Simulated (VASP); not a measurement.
# TiH (P4_2/mmc) in VASP: a series of runs, part 2 of 2

VASP 6.6.1. Earlier steps stand in the parts before.

## Step 3: Optical spectrum, optB86b-vdW (volume scaled by 1.04)

INCAR

```
PREC     = Accurate       # precision mode
ENCUT    = 500            # plane-wave cutoff, eV
EDIFF    = 0.001          # SCF threshold, eV
ISMEAR   = 0              # smearing method
SIGMA    = 0.1            # smearing width, eV
LREAL    = F              # projectors in reciprocal space
LASPH    = T              # aspherical terms in the spheres
NELM     = 100            # most SCF steps
ALGO     = Normal         # electronic algorithm
ISIF     = 2              # what is computed and relaxed
LWAVE    = F              # write WAVECAR
LCHARG   = F              # write CHGCAR
GGA      = MK             # functional
LUSE_VDW = T            
AGGAC    = 0.0          
PARAM1   = 0.1234       
PARAM2   = 1.0          
LOPTICS  = T              # frequency-dependent dielectric function
NBANDS   = 37             # bands
NEDOS    = 2000           # points of the DOS
CSHIFT   = 0.1          
NELECT   = 9.98
```

TiH.cif

```cif
data_TiH
_cell_length_a 2.98628010
_cell_length_b 2.98628010
_cell_length_c 4.62825449
_cell_angle_alpha 90.00000000
_cell_angle_beta 90.00000000
_cell_angle_gamma 90.00000000
_space_group_name_H-M_alt 'P4_2/mmc'
_space_group_name_Hall '-P 4c 2'
_space_group_IT_number 131
loop_
_space_group_symop_operation_xyz
'x,y,z'
'-x,-y,-z'
'-y,x,z+1/2'
'y,-x,-z+1/2'
'-x,-y,z'
'x,y,-z'
'y,-x,z+1/2'
'-y,x,-z+1/2'
'x,-y,-z'
'-x,y,z'
'-y,-x,-z+1/2'
'y,x,z+1/2'
'-x,y,-z'
'x,-y,z'
'y,x,-z+1/2'
'-y,-x,z+1/2'
loop_
_atom_site_label
_atom_site_type_symbol
_atom_site_symmetry_multiplicity
_atom_site_Wyckoff_symbol
_atom_site_fract_x
_atom_site_fract_y
_atom_site_fract_z
_atom_site_occupancy
Ti1 Ti 2 c 0.0000000000 0.5000000000 0.0000000000 1
H1 H 2 e 0.0000000000 0.0000000000 0.7500000000 1
```

KPOINTS

```
regular mesh
0
Gamma
  9 9 6
```

POSCAR

```
Ti H 
 1.0000000000000000
     2.9862801000000001    0.0000000000000000    0.0000000000000000
     0.0000000000000000    2.9862801000000001    0.0000000000000000
     0.0000000000000000    0.0000000000000000    4.6282544899999998
 Ti  H  
   2   2
Cartesian
  0.0000000000000000  1.4931400500000001  0.0000000000000000
  1.4931400500000001  0.0000000000000000  2.3141272449999999
  0.0000000000000000  0.0000000000000000  3.4711908674999998
  0.0000000000000000  0.0000000000000000  1.1570636224999999
```

Potentials or basis: VASP PAW PBE potentials, release 64 (Ti, H).

The run is started by

```
$ ase convert -i cif -o vasp TiH.cif POSCAR
$ cat potpaw_PBE.64/Ti/POTCAR potpaw_PBE.64/H/POTCAR > POTCAR
$ mpirun -np 1 vasp_std > vasp.out
```

OUTCAR:

```text
PREC = Accurate
   ENCUT = 500
   EDIFF = 0.001
   ISMEAR = 0
   LREAL = F
   LASPH = T
   NELM = 100
   ISIF = 2
   GGA = MK
   NELECT = 9.98

 ion  position               nearest neighbor table
   1  0.000  0.500  0.000-   3 1.89   4 1.89   3 1.89   4 1.89   2 3.13   2 3.13   2 3.13   2 3.13
                             2 3.13   2 3.13   2 3.13   2 3.13
   2  0.500  0.000  0.500-   3 1.89   4 1.89   3 1.89   4 1.89   1 3.13   1 3.13   1 3.13   1 3.13
                             1 3.13   1 3.13   1 3.13   1 3.13
   3  0.000  0.000  0.750-   1 1.89   2 1.89   1 1.89   2 1.89
   4  0.000  0.000  0.250-   1 1.89   2 1.89   1 1.89   2 1.89

  LATTYP: Found a simple tetragonal cell.
 ALAT       =     2.9862801000
 C/A-ratio  =     1.5498393771

  Lattice vectors:

 A1 = (   2.9862801000,   0.0000000000,   0.0000000000)
 A2 = (   0.0000000000,   2.9862801000,   0.0000000000)
 A3 = (   0.0000000000,   0.0000000000,   4.6282544900)

Analysis of symmetry for initial positions (statically):
=====================================================================
 Subroutine PRICEL returns:
 Original cell was already a primitive cell.

 Routine SETGRP: Setting up the symmetry group for a
 simple tetragonal supercell.

 Subroutine GETGRP returns: Found 16 space group operations
 (whereof  8 operations were pure point group operations)
 out of a pool of 16 trial point group operations.

[... 667 lines left out ...]
    total drift:                                0.000000      0.000000     -0.000000

  FREE ENERGIE OF THE ION-ELECTRON SYSTEM (eV)
  ---------------------------------------------------
  free  energy   TOTEN  =       -20.3022979004 eV

  energy  without entropy=      -20.2871604905  energy(sigma->0) =      -20.29472920

Total vdW correction in eV:      1.8937301

 electrical conductivity sigma (Mega S m-1) (frequency dependency in vasprun.xml)
  --------------------------------------------------------------------------------------
       0.019       0.000       0.000
       0.000       0.019       0.000
       0.000       0.000       0.014

  frequency dependent IMAGINARY DIELECTRIC FUNCTION (independent particle, no local field effects) density-density
     E(ev)      X         Y         Z        XY        YZ        ZX
  --------------------------------------------------------------------------------------------------------------
     0.00000     0.00000     0.00000     0.00000     0.00000     0.00000     0.00000
     0.55580    34.76562    34.76562    46.12377    -0.00000     0.00000     0.00000
     1.11160    27.82864    27.82864    21.40149     0.00000     0.00000     0.00000
     1.66740    24.99261    24.99261    11.30975    -0.00000     0.00000     0.00000
     2.22320    25.38055    25.38055    12.36676     0.00000     0.00000     0.00000
     2.77901    18.57240    18.57240    16.88731    -0.00000     0.00000     0.00000
[... 92 lines left out ...]
    54.46852     0.00046     0.00046     0.00046    -0.00000     0.00000     0.00000
    55.02432     0.00045     0.00045     0.00044    -0.00000     0.00000     0.00000

  frequency dependent      REAL DIELECTRIC FUNCTION (independent particle, no local field effects) density-density
     E(ev)        X           Y           Z          XY          YZ          ZX
  --------------------------------------------------------------------------------------------------------------
     0.00000    54.69804    54.69804   521.41484    -0.00000     0.00000     0.00000
     0.55580    46.22963    46.22963   -14.69691     0.00000     0.00000     0.00000
     1.11160    21.79126    21.79126     2.90747    -0.00000     0.00000     0.00000
     1.66740     8.53159     8.53159     1.65941     0.00000     0.00000     0.00000
     2.22320     1.68370     1.68370     5.09784     0.00000     0.00000     0.00000
     2.77901    -5.36497    -5.36497    -1.14022     0.00000     0.00000     0.00000
[... 92 lines left out ...]
    54.46852     0.88301     0.88301     0.88436     0.00000     0.00000     0.00000
    55.02432     0.88555     0.88555     0.88685     0.00000     0.00000     0.00000

  frequency dependent IMAGINARY DIELECTRIC FUNCTION (independent particle, no local field effects) current-current
     E(ev)      X         Y         Z        XY        YZ        ZX
  --------------------------------------------------------------------------------------------------------------
     0.00000   402.05038   402.05038  1754.30249     0.00000     0.00000     0.00000
     0.55580    51.45045    51.45045    38.27744     0.00000     0.00000     0.00000
     1.11160    31.69502    31.69502    21.95023    -0.00000     0.00000     0.00000
     1.66740    25.80787    25.80787    11.38578     0.00000     0.00000     0.00000
     2.22320    25.38027    25.38027    12.74090    -0.00000     0.00000     0.00000
     2.77901    18.07271    18.07271    16.65314    -0.00000     0.00000     0.00000
[... 92 lines left out ...]
    54.46852     0.00003     0.00003     0.00003     0.00000     0.00000     0.00000
    55.02432     0.00003     0.00003     0.00003     0.00000     0.00000     0.00000

  frequency dependent      REAL DIELECTRIC FUNCTION (independent particle, no local field effects) current-current
     E(ev)        X           Y           Z          XY          YZ          ZX
  --------------------------------------------------------------------------------------------------------------
     0.00000    47.05130    47.05130  -179.74623     0.00000     0.00000     0.00000
     0.55580    32.23050    32.23050    -1.68273    -0.00000     0.00000     0.00000
     1.11160    16.95297    16.95297     6.07569    -0.00000     0.00000     0.00000
     1.66740     5.69473     5.69473     3.51029    -0.00000     0.00000     0.00000
     2.22320    -0.64250    -0.64250     5.75186    -0.00000     0.00000     0.00000
     2.77901    -6.69381    -6.69381    -1.34796     0.00000     0.00000     0.00000
[... 92 lines left out ...]
    54.46852     0.88311     0.88311     0.88724     0.00000     0.00000     0.00000
    55.02432     0.88565     0.88565     0.88967     0.00000     0.00000     0.00000
```

OSZICAR:

```text
N       E                     dE             d eps       ncg     rms          rms(c)
DAV:   1     0.215323357879E+02    0.21532E+02   -0.25060E+03  4504   0.199E+02
DAV:   2    -0.215172847916E+02   -0.43050E+02   -0.37185E+02  4546   0.675E+01
DAV:   3    -0.244821886861E+02   -0.29649E+01   -0.28288E+01  5086   0.169E+01
DAV:   4    -0.244997642947E+02   -0.17576E-01   -0.17559E-01  5006   0.122E+00
DAV:   5    -0.244997724229E+02   -0.81281E-05   -0.81276E-05  3904   0.270E-02    0.205E+01
DAV:   6    -0.206185995288E+02    0.38812E+01   -0.44879E-01  5156   0.846E+00    0.482E+00
DAV:   7    -0.203256464926E+02    0.29295E+00   -0.22294E-01  5474   0.283E+00    0.736E-01
DAV:   8    -0.203057087541E+02    0.19938E-01   -0.58043E-02  4766   0.982E-01    0.643E-01
DAV:   9    -0.203028261443E+02    0.28826E-02   -0.18599E-03  5133   0.297E-01    0.154E-01
DAV:  10    -0.203022979004E+02    0.52824E-03   -0.67428E-04  4763   0.156E-01
   1 F= -.20302298E+02 E0= -.20294729E+02  d E =-.151374E-01
 imaginary and real dielectric function
```

It took 29 s on 1 thread of Intel Xeon 6975P-C (Granite Rapids), shared host; peak memory 0.39 GiB.

The run converged, but some of its settings lie outside the range that counts as converged (typed here: EDIFF = 0.001; NELECT = 9.98), so its numbers aren't taken as properties of the crystal.

Results:

```
Free energy            : -20.3023 eV
Band gap on the k mesh : none (metal or under the smearing width)
```

Caveat: the cell is charged against a uniform background, so pressure and absolute levels hang on convention; spectra need much finer meshes, so this one isn't converged; independent-particle spectra lack excitons; the intraband (Drude) part of a metal's response may be missing; the PAW data sets were made with another functional, which shifts forces and pressure a little.

## Step 4: Elastic constants, BEEF-vdW

POSCAR

```
TiH
2.9475
    0.999997575776      0.000000000000      0.000000000000
    0.000000000000      0.999997575776      0.000000000000
    0.000000000000      0.000000000000      1.549835616624
Ti H
2 2
Direct
    0.0000000000      0.5000000000      0.0000000000
    0.5000000000      0.0000000000      0.5000000000
    0.0000000000      0.0000000000      0.7500000000
    0.0000000000      0.0000000000      0.2500000000
```

INCAR.step1

```
ALGO = Normal
EDIFF = 1E-8
EDIFFG = -0.002
ENCUT = 480
GGA = BF
IBRION = 2
ISIF = 3
ISMEAR = 0
LASPH = T
LCHARG = F
LREAL = F
LUSE_VDW = T
LWAVE = F
NELM = 100
NSW = 40
PREC = Accurate
SIGMA = 0.05
ZAB_VDW = -1.8867
```

INCAR.step2

```
ALGO = Normal
EDIFF = 1E-8
ENCUT = 480
GGA = BF
IBRION = 6
ISIF = 3
ISMEAR = 0
LASPH = T
LCHARG = F
LREAL = F
LUSE_VDW = T
LWAVE = F
NELM = 100
NFREE = 2
NSW = 1
POTIM = 0.015
PREC = Accurate
SIGMA = 0.05
ZAB_VDW = -1.8867
```

KPOINTS

```
k-points
0
Gamma
  7 7 5
```

Potentials or basis: VASP PAW PBE potentials, release 64 (Ti_sv, H_s).

The run is started by

```
$ cat potpaw_PBE.64/Ti_sv/POTCAR potpaw_PBE.64/H_s/POTCAR > POTCAR
$ cp INCAR.step1 INCAR
$ mpirun -np 1 vasp_std > vasp.out
$ cp CONTCAR POSCAR
$ cp INCAR.step2 INCAR
$ mpirun -np 1 vasp_std > vasp.out
```

OUTCAR:

```text
EDIFF = 1E-8
   ENCUT = 480
   GGA = BF
   IBRION = 6
   ISIF = 3
   ISMEAR = 0
   LASPH = T
   LREAL = F
   NELM = 100
   NFREE = 2
   NSW = 1
   POTIM = 0.015
   PREC = Accurate

 ion  position               nearest neighbor table
   1  0.000  0.500  0.000-   3 1.87   4 1.87   3 1.87   4 1.87
   2  0.500  0.000  0.500-   3 1.87   4 1.87   3 1.87   4 1.87
   3  0.000  0.000  0.750-   1 1.87   2 1.87   1 1.87   2 1.87
   4  0.000  0.000  0.250-   1 1.87   2 1.87   1 1.87   2 1.87

  LATTYP: Found a simple tetragonal cell.
 ALAT       =     2.9500902245
 C/A-ratio  =     1.5568399191

  Lattice vectors:

 A1 = (   2.9500902245,   0.0000000000,   0.0000000000)
 A2 = (   0.0000000000,   2.9500902245,   0.0000000000)
 A3 = (   0.0000000000,   0.0000000000,   4.5928182264)

[... 941 lines left out ...]
  z     0.00000     0.00000     0.00000     0.00000     0.00000     0.00000

 INTERNAL STRAIN TENSOR FOR ION    4 for displacements in x,y,z  (eV/Angst):
          X           Y           Z          XY          YZ          ZX
  --------------------------------------------------------------------------------
  x     0.00000     0.00000     0.00000     0.00000     0.00000     6.02654
  y     0.00000     0.00000     0.00000     0.00000    -6.02639     0.00000
  z     5.63420    -5.63420     0.00000     0.00000     0.00000     0.00000

 Eigenvectors and eigenvalues of the dynamical matrix
 ----------------------------------------------------

   1 f  =   43.079633 THz   270.677315 2PiTHz 1436.981870 cm-1   178.162965 meV
             X         Y         Z           dx          dy          dz
      0.000000  1.475045  0.000000     0.000000   -0.000000    0.000000
      1.475045  0.000000  2.296409     0.000000   -0.000000    0.000000
      0.000000  0.000000  3.444614     0.000000   -0.000000   -0.707107
      0.000000  0.000000  1.148205    -0.000000    0.000000    0.707107
[... 71 lines left out ...]
  12 f/i=    0.007199 THz     0.045232 2PiTHz    0.240130 cm-1     0.029772 meV
             X         Y         Z           dx          dy          dz
      0.000000  1.475045  0.000000    -0.000000   -0.000000   -0.699818
      1.475045  0.000000  2.296409    -0.000000   -0.000000   -0.699818
      0.000000  0.000000  3.444614    -0.000000   -0.000000   -0.101265
      0.000000  0.000000  1.148205    -0.000000   -0.000000   -0.101265

--------------------------------------------------------------------------------------------------------

 ELASTIC MODULI CONTR FROM IONIC RELAXATION (kBar)
 Direction    XX          YY          ZZ          XY          YZ          ZX
 --------------------------------------------------------------------------------
 XX        -335.1293    335.1293     -0.0000      0.0000      0.0000      0.0000
 YY         335.1293   -335.1293      0.0000      0.0000     -0.0000     -0.0000
 ZZ          -0.0000      0.0000     -0.0000      0.0000      0.0000      0.0000
 XY           0.0000      0.0000      0.0000      0.0000      0.0000      0.0000
 YZ           0.0000     -0.0000      0.0000      0.0000   -452.4379      0.0000
 ZX           0.0000     -0.0000      0.0000      0.0000      0.0000   -452.4595
 --------------------------------------------------------------------------------

 TOTAL ELASTIC MODULI (kBar)
 Direction    XX          YY          ZZ          XY          YZ          ZX
 --------------------------------------------------------------------------------
 XX        2078.8738    728.3078    939.6704     -0.0000      0.0000      0.0000
 YY         728.3078   2078.8738    939.6704      0.0000     -0.0000     -0.0000
 ZZ         939.6704    939.6704   2252.6798      0.0000      0.0000      0.0000
 XY          -0.0000      0.0000      0.0000    100.0618      0.0000      0.0000
 YZ           0.0000     -0.0000      0.0000      0.0000    683.4771      0.0000
 ZX           0.0000     -0.0000      0.0000      0.0000      0.0000    683.4705
 --------------------------------------------------------------------------------
```

OUTCAR.step1:

```text
EDIFF = 1E-8
   EDIFFG = -0.002
   ENCUT = 480
   GGA = BF
   IBRION = 2
   ISIF = 3
   ISMEAR = 0
[... 911 lines left out ...]
  --------------------------------------------------------------------------------------
  -------------------------------------------------------------------------------------
  Total       -0.0004599     -0.0004599     -0.0006059      0.0000000      0.0000000      0.0000000
  in kB       -0.0184330     -0.0184330     -0.0242870      0.0000000      0.0000000      0.0000000
  external PRESSURE =      -0.0203844 kB  Pullay stress =       0.0000000 kB
[... 23 lines left out ...]
  energy  without entropy=      -18.0177638728  energy(sigma->0) =      -18.01861193

Total vdW correction in eV:      3.7865142

 reached required accuracy - stopping structural energy minimisation
```

OSZICAR.step1:

```text
N       E                     dE             d eps       ncg     rms          rms(c)
DAV:   1     0.264491007554E+03    0.26449E+03   -0.13820E+04  1020   0.177E+03
DAV:   2     0.899728398501E+01   -0.25549E+03   -0.25374E+03  1023   0.487E+02
DAV:   3    -0.199885001249E+02   -0.28986E+02   -0.28775E+02  1968   0.137E+02
DAV:   4    -0.213864909038E+02   -0.13980E+01   -0.13970E+01  1238   0.311E+01
[... 66 lines left out ...]
DAV:   4    -0.180194601271E+02    0.26641E-06   -0.32900E-06  1126   0.241E-02    0.212E-03
DAV:   5    -0.180194600502E+02    0.76891E-07   -0.18165E-07  1645   0.414E-03    0.988E-04
DAV:   6    -0.180194599814E+02    0.68798E-07   -0.27740E-08  1058   0.238E-03    0.242E-04
DAV:   7    -0.180194599713E+02    0.10155E-07   -0.90165E-09   592   0.128E-03    0.612E-05
DAV:   8    -0.180194599782E+02   -0.69040E-08   -0.21227E-09   545   0.563E-04
   6 F= -.18019460E+02 E0= -.18018612E+02  d E =-.825961E-04
```

Run time: 12 min. Hardware: 1 thread of Intel Xeon 6975P-C (Granite Rapids), shared host; peak memory 0.36 GiB.

Results:

| Quantity | Value |
| --- | --- |
| Relaxed volume | 9.99 Å³/atom |
| Relaxed cell | a = 2.950 Å, b = 2.950 Å, c = 4.593 Å, α = 90.00°, β = 90.00°, γ = 90.00° |
| Space group after relaxing (to 0.05 Å) | P4_2/mmc (No. 131) |
| Voigt bulk modulus | 129 GPa |
| Highest phonon frequency at Γ, LO-TO splitting left out | 1437 cm⁻¹ |

Step by step:
```csv
step,energy change (eV),largest force (eV/Å),pressure (GPa),volume (Å³)
1,0.0000,0.0000,0.97,39.69
2,-0.0010,0.0000,-0.18,40.03
3,-0.0010,0.0000,-0.05,39.99
4,-0.0011,0.0000,-0.03,39.99
5,-0.0011,0.0000,0.01,39.97
6,-0.0011,0.0000,0.00,39.97
```

Final structure:
```yaml
crystal:
  lattice:
    - [2.95009, 0.00000, 0.00000]
    - [0.00000, 2.95009, 0.00000]
    - [0.00000, 0.00000, 4.59282]
  atoms:
    - { symbol: Ti, position: [0.00000, 0.50000, 0.00000] }
    - { symbol: Ti, position: [0.50000, 0.00000, 0.50000] }
    - { symbol: H, position: [0.00000, 0.00000, 0.75000] }
    - { symbol: H, position: [0.00000, 0.00000, 0.25000] }
```

Phonon frequencies in cm⁻¹ (negative: imaginary):
```
              q point                                      frequencies
(0.000, 0.000, 0.000)  0 0 0 192 192 236 1288 1288 1323 1323 1331 1437
```

Elastic tensor in Voigt notation (GPa, in the Cartesian axes of the cell as first typed):
```
208  73  94   0   0   0
 73 208  94   0   0   0
 94  94 225   0   0   0
  0   0   0  68   0   0
  0   0   0   0  68   0
  0   0   0   0   0  10
```

Clamped-ion elastic tensor (GPa):
```
241  39  94   0   0   0
 39 241  94   0   0   0
 94  94 225   0   0   0
  0   0   0 114   0   0
  0   0   0   0 114   0
  0   0   0   0   0  10
```

Caveat: the PAW data sets were made with another functional, which shifts forces and pressure a little.

## Step 5: For comparison

An earlier run on the cell as given: functional PBE; potentials or basis VASP PAW PBE potentials, release 64 (Ti_sv, H); cutoff 520 eV; k mesh 9 × 9 × 6; occupations fermi-dirac, width 0.05 eV; no spin polarisation.

- Pressure: 1.0 GPa
- Band gap on the k mesh: none (metal or under the smearing width)

## Step 6: Summary

| task | level | potentials or basis | cell | k mesh | cutoff (eV) | smearing | grid for exact exchange (PRECFOCK) | exchange at q = 0 | ions in elastic constants | mesh quality | gap on the mesh (eV) | pressure (GPa) |
| --- | --- | --- | --- | --- | --- | --- | --- | --- | --- | --- | --- | --- |
| density of states | TPSSh | VASP PAW PBE potentials, release 64 (Ti_pv, H) | as given | 5 × 5 × 3 | 520 | tetrahedron | Fast | default | - | coarse | 0.35 | -3.0 |
| elastic constants | BEEF-vdW | VASP PAW PBE potentials, release 64 (Ti_sv, H_s) | relaxed | 7 × 7 × 5 | 480 | gaussian 0.05 eV | - | - | relaxed | not flagged | - | - |
| single point | PBE | VASP PAW PBE potentials, release 64 (Ti_sv, H) | as given | 9 × 9 × 6 | 520 | fermi-dirac 0.05 eV | - | - | - | not flagged | none | 1.0 |

Alike in all rows: no spin polarisation.

Caveats: some runs use coarse meshes; the PAW data sets were made with another functional, which shifts forces and pressure a little (some runs); an odd mesh through Γ misses points on the zone boundary, where band edges often lie (some runs).

Absolute energies hang on the potentials; compare differences alone.
